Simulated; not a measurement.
# HfBrN, relaxed

Wanted: the geometry at rest of HfBrN (a database structure at a slightly changed volume), relaxing the atoms in a fixed cell, and its electronic structure there.

All numbers below are computed with an electronic-structure code (DFT, r2SCAN, no spin polarisation, plane waves, PAW).

## (1) The cell

It takes space group Pmmn (No. 59, orthorhombic). Conventional cell: a = 3.536 Å, b = 4.088 Å, c = 8.584 Å, α = 90.00°, β = 90.00°, γ = 90.00°. Br (site symmetry mm2) is surrounded by 2 Hf at 2.71 Å. N (site symmetry mm2) is surrounded by 4 Hf at 2.11 to 2.14 Å. Hf (site symmetry mm2) has 4 N at 2.11 to 2.14 Å and 2 Br at 2.71 Å as nearest neighbours.

Structure file:

```
Br N Hf
1.0
     4.08788    0.00000    0.00000
     0.00000    3.53614    0.00000
     0.00000    0.00000    8.58391
Br N Hf
2 2 2
Cartesian
  1.0220 0.8840 2.9125
  3.0659 2.6521 5.6714
  1.0220 0.8840 8.2320
  3.0659 2.6521 0.3519
  1.0220 2.6521 0.8584
  3.0659 0.8840 7.7255
```

It starts from an earlier solution of the starting cell (checkpoint.read).

## (2) The walk to rest

input.yaml

```yaml
crystal:
  lattice:
    - [4.087882, 0.0, 0.0]
    - [0.0, 3.536145, 0.0]
    - [0.0, 0.0, 8.583907]
  atoms:
    - { symbol: Br, position: [0.25, 0.25, 0.3393] }
    - { symbol: Br, position: [0.75, 0.75, 0.6607] }
    - { symbol: "N", position: [0.25, 0.25, 0.959] }
    - { symbol: "N", position: [0.75, 0.75, 0.041] }
    - { symbol: Hf, position: [0.25, 0.75, 0.1] }
    - { symbol: Hf, position: [0.75, 0.25, 0.9] }
  symmetry: { tolerance: 0.0003 }
kpoints:
  mp_grid: { grid: [6, 7, 3], shift: [0, 0, 0] }
magnetization:
  spin_polarized: false
scf:
  occupations: { method: methfessel_paxton, width: 0.0138 }
  lower_state_search: "off"
hamiltonian:
  pseudopotentials: { kind: paw }
  xc: r2scan
basis:
  ecutwfc: 500
  fft_grid_basis: typed
relax:
  max_steps: 40
output:
  forces: true
  stress: true
  eigenvalues: true
  bader: true
  populations: true
  elf: true
  write_potential: true
  volumetric_format: npy
  dos:
    e_range: [-12, 8]
    de: 0.05
    projected: { site_lists: { Br: [Br], Hf: [Hf], "N": ["N"] } }
  write_density: true
checkpoint:
  read: saved_state
```

Started as:

```bash
$ dft run input.yaml --threads 2 --pin off --max-ram 3584MiB --backend cpu --events-out ev --progress --plain --runs-dir out
```

The log of the run:

```text
Warning: output.stress: scf.convergence.dr2_threshold = 1e-7 eV (the SCF's general default) is looser than the 6e-10 eV advised for a printed stress (1e-10 eV for each atom of the cell: 6). What an SCF threshold leaves in a stress goes as its square root, and in the free energy as the threshold itself, and one threshold admits the most on a small cell: of the crystals measured, under no hybrid functional and no lock of the moments, on runs that ended without the residual-converged pass, on stresses that held no estimate of that error, the worst erred by over 100 MPa in a component at 1e-7 eV an atom and by under 5 at 1e-10. Every solve of this run answers to scf.convergence.dr2_threshold, and the tensor of one is reported: a single SCF on the reported geometry and on this run's grids (its basis.xc_grid and basis.ecutrho_ratio typed), with scf.convergence.dr2_threshold at 6e-10 eV or tighter, prints it and tightens no other solve. Else set scf.convergence.dr2_threshold to 6e-10 eV or tighter. The threshold is an SCF's pass mark: one that does not reach it within its budget of iterations ends unconverged, or closes short of it on a stop that the run arms, and scf.convergence.dr2_threshold's page says what that costs each kind of run
Warning: RAYON_NUM_THREADS=2 ignored (pool sized by the plan → 2); use --threads N
Engine: dft, aarch64-unknown-linux-gnu
Pseudopotentials: kind: paw
Pseudopotential: Br, paw, valence charge 7, recommended cutoff 500 eV (meta_gga), Br.paw
Pseudopotential: N, paw, valence charge 5, recommended cutoff 500 eV (meta_gga), N.paw
Pseudopotential: Hf, paw, valence charge 26, recommended cutoff 500 eV (meta_gga), Hf.paw
Functional definition: r2SCAN
  parameter k0 = 0.174
  parameter k1 = 0.065
  parameter a1 = 4.9479
  exchange = r2scan_x(k0 = k0, k1 = k1, a1 = a1)
  correlation = r2scan_c
Crystal: 6 atoms, lattice volume = 124.083 Å³
Basis set: ecut = 500 eV, 3157 PW (Γ), exchange–correlation on 120×108×256 points (64 copies of the dense FFT grid, shifted against one another)
Bands: 46, of which v1, the nominal top of the filled ones, is band 38 counted from 1 (37 counted from 0)
Symmetry: 8 space group operations
Space group: Pmmn (ITA 59), of the structure as read, at distance tolerance 1.5e-3 Å
k-points: 32 of 126
Non-local potential: Br, projectors of the file, l = 0: 2, l = 1: 2, l = 2: 2
Non-local potential: N, projectors of the file, l = 0: 2, l = 1: 2, l = 2: 1
Non-local potential: Hf, projectors of the file, l = 0: 3, l = 1: 2, l = 2: 2, l = 3: 3
PAW form: soft (Blöchl's): semilocal exchange-correlation on the pseudo side does not see the compensation charge
PAW frozen core: Br, regenerated for the run's functional (the file was generated under x = pbe(κ = 0.804, μ = 0.2195149727645171), c = pbe(β = 0.06672455060314922))
PAW frozen core: N, regenerated for the run's functional (the file was generated under x = pbe(κ = 0.804, μ = 0.2195149727645171), c = pbe(β = 0.06672455060314922))
PAW frozen core: Hf, regenerated for the run's functional (the file was generated under x = pbe(κ = 0.804, μ = 0.2195149727645171), c = pbe(β = 0.06672455060314922))
PAW one-centre angular grid: Br, 302 points (default); XC on 160 Gauss nodes
PAW one-centre angular grid: N, 302 points (default); XC on 160 Gauss nodes
PAW one-centre angular grid: Hf, 974 points (default); XC on 160 Gauss nodes
Initial density: read from a saved state, or passed on in memory by an earlier SCF of this step, an earlier step, the calling program or the single point that the run made first
Initial wavefunctions: pseudopotential atomic-orbital guess
Functional: x = r2scan, c = r2scan; τ floored in thin density (d = 2e-4 eV/Å³)
iter 1 solved again at ethr=1.07e-6 eV; its pass at ethr=3.10e-3 eV (dr2=8.11e-4 eV) is discarded
SCF iter   1: F=—  HF=-37832.859081 eV  |F-HF|=—  |Δ(HF+E_count)|=         —  Δρ=7.12e-4  dr2=5.92e-4  dr2_τ=2.72e-3  ethr=1.07e-6  ⟨swp⟩=3.8  Hψ=9762  notcnv=0
preconditioner: auto → Resta (q_TF=auto, 2.514 Å⁻¹)  ε∞=4.7  [insulator: Δε(μ)=2.474 eV  Ē_g=13.468 eV  σ=0.014 eV  W_gap=1.00  n_scr=38 (ndim 8)  ℏωp=25.8 eV  f_vac=0.157  D(μ)=0.00/eV (n_scr^D=0)  ε∞_Penn≈4.7]
SCF iter   2: F=—  HF=-37832.868725 eV  |F-HF|=—  |Δ(HF+E_count)|=   9.64e-3  S|Δr|=    0.00e0  Δρ=3.92e-4  dr2=1.97e-4  dr2_τ=4.60e-5  ethr=7.79e-7  ⟨swp⟩=2.5  Hψ=2898  notcnv=0
SCF iter   3: F=—  HF=-37832.868910 eV  |F-HF|=—  |Δ(HF+E_count)|=   1.85e-4  S|Δr|=    0.00e0  Δρ=1.20e-4  dr2=2.51e-5  dr2_τ=3.48e-6  ethr=2.59e-7  ⟨swp⟩=2.0  Hψ=2612  notcnv=0
SCF iter   4: F=—  HF=-37832.868920 eV  |F-HF|=—  |Δ(HF+E_count)|=   9.91e-6  S|Δr|=    0.00e0  Δρ=6.13e-5  dr2=4.49e-6  dr2_τ=7.39e-7  ethr=3.30e-8  ⟨swp⟩=2.0  Hψ=2688  notcnv=0
SCF iter   5: F=—  HF=-37832.868923 eV  |F-HF|=—  |Δ(HF+E_count)|=   3.09e-6  S|Δr|=    0.00e0  Δρ=2.30e-5  dr2=6.50e-7  dr2_τ=1.04e-7  ethr=5.91e-9  ⟨swp⟩=2.0  Hψ=2504  notcnv=0
SCF iter   6: F=-37832.868924 eV  HF=-37832.868924 eV  |F-HF|=2.27e-8  |Δ(HF+E_count)|=   8.72e-7  S|Δr|=    0.00e0  Δρ=5.90e-6  dr2=4.63e-8  dr2_τ=5.99e-9  ethr=1.32e-10  ⟨swp⟩=8.1  Hψ=11823  notcnv=0
SCF 1 converged in 6 iterations: F = -37832.868924 eV  dr2 = 4.63e-8
relax step   1: F+E_penalty+E_count = -37832.86892385 eV  Δ(F+E_penalty+E_count) = +0.000e0 eV  max|allowed force component| = 4.074e-1 eV/Å  Δτ_max = 0.0000 Å  (6 SCF iters, accepted)
Initial density: handed on by an earlier stage of this run
Initial wavefunctions: those handed on with the density
iter 1 solved again at ethr=2.35e-5 eV; its pass at ethr=3.10e-3 eV (dr2=1.79e-2 eV) is discarded
SCF iter   1: F=—  HF=-37832.859958 eV  |F-HF|=—  |Δ(HF+E_count)|=         —  Δρ=4.49e-3  dr2=1.74e-2  dr2_τ=1.83e-1  ethr=2.35e-5  ⟨swp⟩=2.3  Hψ=5228  notcnv=0  defer=66
preconditioner: auto → Resta (q_TF=auto, 2.514 Å⁻¹)  ε∞=4.7  [insulator: Δε(μ)=2.581 eV  Ē_g=13.420 eV  σ=0.014 eV  W_gap=1.00  n_scr=38 (ndim 8)  ℏωp=25.8 eV  f_vac=0.147  D(μ)=0.00/eV (n_scr^D=0)  ε∞_Penn≈4.7]
SCF iter   2: F=—  HF=-37832.883828 eV  |F-HF|=—  |Δ(HF+E_count)|=   2.39e-2  S|Δr|=    0.00e0  Δρ=2.38e-3  dr2=4.80e-3  dr2_τ=3.41e-4  ethr=2.29e-5  ⟨swp⟩=3.0  Hψ=2951  notcnv=0  defer=66
SCF iter   3: F=—  HF=-37832.883385 eV  |F-HF|=—  |Δ(HF+E_count)|=   4.42e-4  S|Δr|=    0.00e0  Δρ=5.57e-4  dr2=3.32e-4  dr2_τ=5.55e-5  ethr=6.32e-6  ⟨swp⟩=2.2  Hψ=2501  notcnv=0  defer=66
SCF iter   4: F=—  HF=-37832.883423 eV  |F-HF|=—  |Δ(HF+E_count)|=   3.72e-5  S|Δr|=    0.00e0  Δρ=2.60e-4  dr2=7.43e-5  dr2_τ=1.57e-5  ethr=4.37e-7  ⟨swp⟩=2.0  Hψ=2622  notcnv=0  defer=66
SCF iter   5: F=—  HF=-37832.883421 eV  |F-HF|=—  |Δ(HF+E_count)|=   1.55e-6  S|Δr|=    0.00e0  Δρ=9.83e-5  dr2=1.16e-5  dr2_τ=5.15e-7  ethr=9.77e-8  ⟨swp⟩=2.0  Hψ=2326  notcnv=0  defer=66
SCF iter   6: F=-37832.883427 eV  HF=-37832.883429 eV  |F-HF|=1.36e-6  |Δ(HF+E_count)|=   7.56e-6  S|Δr|=    0.00e0  Δρ=4.60e-5  dr2=2.56e-6  dr2_τ=3.91e-7  ethr=1.36e-8  ⟨swp⟩=18.7  Hψ=15713  notcnv=0
SCF 2 converged in 6 iterations: F = -37832.883427 eV  dr2 = 2.56e-6
relax step   2: F+E_penalty+E_count = -37832.88342731 eV  Δ(F+E_penalty+E_count) = -1.450e-2 eV  max|allowed force component| = 1.664e-1 eV/Å  Δτ_max = 0.0505 Å  (6 SCF iters, dr2 threshold 1.04e-5 eV, accepted)
SCF iter   1: F=—  HF=-37832.868769 eV  |F-HF|=—  |Δ(HF+E_count)|=         —  Δρ=2.83e-3  dr2=6.95e-3  dr2_τ=5.87e-2  ethr=5.07e-5  ⟨swp⟩=4.1  Hψ=3656  notcnv=0  defer=71
preconditioner: auto → Resta (q_TF=auto, 2.514 Å⁻¹)  ε∞=4.7  [insulator: Δε(μ)=2.551 eV  Ē_g=13.466 eV  σ=0.014 eV  W_gap=1.00  n_scr=38 (ndim 8)  ℏωp=25.8 eV  f_vac=0.156  D(μ)=0.00/eV (n_scr^D=0)  ε∞_Penn≈4.7]
SCF iter   2: F=—  HF=-37832.889292 eV  |F-HF|=—  |Δ(HF+E_count)|=   2.05e-2  S|Δr|=    0.00e0  Δρ=1.35e-3  dr2=1.27e-3  dr2_τ=1.44e-4  ethr=9.14e-6  ⟨swp⟩=2.4  Hψ=3155  notcnv=0  defer=71
SCF iter   3: F=—  HF=-37832.889163 eV  |F-HF|=—  |Δ(HF+E_count)|=   1.30e-4  S|Δr|=    0.00e0  Δρ=3.07e-4  dr2=9.21e-5  dr2_τ=6.15e-6  ethr=1.67e-6  ⟨swp⟩=2.7  Hψ=2648  notcnv=0  defer=71
SCF iter   4: F=—  HF=-37832.889179 eV  |F-HF|=—  |Δ(HF+E_count)|=   1.66e-5  S|Δr|=    0.00e0  Δρ=1.23e-4  dr2=1.93e-5  dr2_τ=3.18e-6  ethr=1.21e-7  ⟨swp⟩=2.0  Hψ=2617  notcnv=0  defer=71
SCF iter   5: F=—  HF=-37832.889173 eV  |F-HF|=—  |Δ(HF+E_count)|=   6.20e-6  S|Δr|=    0.00e0  Δρ=5.29e-5  dr2=3.46e-6  dr2_τ=2.48e-7  ethr=2.54e-8  ⟨swp⟩=2.0  Hψ=2549  notcnv=0  defer=71
SCF iter   6: F=-37832.889175 eV  HF=-37832.889174 eV  |F-HF|=1.04e-7  |Δ(HF+E_count)|=   1.41e-6  S|Δr|=    0.00e0  Δρ=1.53e-5  dr2=3.78e-7  dr2_τ=2.73e-8  ethr=2.28e-9  ⟨swp⟩=17.7  Hψ=14043  notcnv=0
SCF 3 converged in 6 iterations: F = -37832.889175 eV  dr2 = 3.78e-7
  Residual-converged pass: ⟨swp⟩=1.0  Hψ=1600  notcnv=0  max |occ|·‖R‖ = 7.0e-9 eV (tolerance 1.0e-8 eV)  dr2=3.78e-7  dr2_τ=2.73e-8  dr2_onsite=2.20e-8  max |Δocc| = 0.0e0
relax step   3: F+E_penalty+E_count = -37832.88917459 eV  Δ(F+E_penalty+E_count) = -5.747e-3 eV  max|allowed force component| = 1.046e-1 eV/Å  Δτ_max = 0.0264 Å  (6 SCF iters, dr2 threshold 1.73e-6 eV, accepted)
SCF iter   1: F=—  HF=-37832.888793 eV  |F-HF|=—  |Δ(HF+E_count)|=         —  Δρ=6.64e-4  dr2=4.04e-4  dr2_τ=3.14e-3  ethr=2.66e-6  ⟨swp⟩=3.0  Hψ=3439  notcnv=0  defer=71
```

[end of part 1 of 2]

Time and hardware: the run behind this (6 atoms in its input) took 92 s of wall time on 2 threads (processor not recorded). The program was a development build.
